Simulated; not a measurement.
**BeS: rattling a relaxed structure**

It was relaxed at this level from a cell as deposited in COD.

Method: DFT PBE, scalar-relativistic, plane waves, PAW. Settings: cutoff 420 eV, Γ-centred mesh 8×8×8 on the computed 2-atom cell, Gaussian smearing of 0.02 eV; no spin polarisation.

The cell below (2 atoms, space group F-43m (No. 216)) is relaxed within its symmetry.

```
Be S
1.0
     0.00000    2.43792    2.43792
     2.43792    0.00000    2.43792
     2.43792    2.43792    0.00000
Be S
1 1
Direct
  0.00000 0.00000 0.00000
  0.25000 0.25000 0.25000
```

For the test a repeat of it with 8 atoms (edges 3.45, 5.97, 5.97 Å) was strained at random (σ = 1.5 % a component), the atoms were moved at random (σ = 0.15 Å), and all was relaxed again on a coarse 4×4×4 mesh (in the run’s order of axes) with 0.10 eV smearing, with no symmetry imposed.

Question: What happens?

Answer: It returns, within 1 meV/atom of the unmoved cell on that mesh and with the same symmetry when read at 0.1 Å (Imm2 at 0.01 Å, so small strains and shifts remain). No instability shows in this cell; modes of other wave vectors, which need another repeat, aren't tested.

Wall-clock times, where recorded: PBE single point (8 atoms), 4.1 s; PBE cell relaxation (2 runs, 2 to 8 atoms), 3.4 to 37 s each. They ran on one thread of Intel Xeon Platinum 8488C (Sapphire Rapids). The times give a sense of scale, and aren't a controlled comparison. The hosts were shared with other jobs. The program was a development build.
